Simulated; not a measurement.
The system is MgS.

```
S Mg
1.0
     0.00000    2.83312    2.83312
     2.83312    0.00000    2.83312
     2.83312    2.83312    0.00000
S Mg
1 1
Direct
  0.25000 0.25000 0.25000
  0.00000 0.00000 0.00000
```

The cell comes from a database or a generator and needn't be the stable form of this composition.

Program: an electronic-structure code. Alike in all runs: task band structure; no spin polarisation; cell as given; k mesh 8 × 8 × 8; smearing fermi-dirac 0.05 eV; basis error allowed 0.001 eV/atom.

Problem. Order these runs on this cell by their band gap on the k mesh, lowest first.
A. level LDA; potentials or basis all-electron LAPW, scalar-relativistic; cutoff (eV) 209
B. level PBEsol; potentials or basis all-electron LAPW, non-relativistic; cutoff (eV) 208
C. level r2SCAN; potentials or basis all-electron LAPW, scalar-relativistic; cutoff (eV) 208

Solution. A (3.17 eV), B (3.36 eV), C (4.13 eV).

A k mesh can miss the band edges.

Not every run made on this cell is shown here.

Cost: 3 timed runs behind this (inputs of 2 atoms) needed 8.3 to 19 s of wall time each, on one thread of AMD EPYC (Zen 3) or Arm Neoverse V1. The hosts were shared, and the program was a development build.
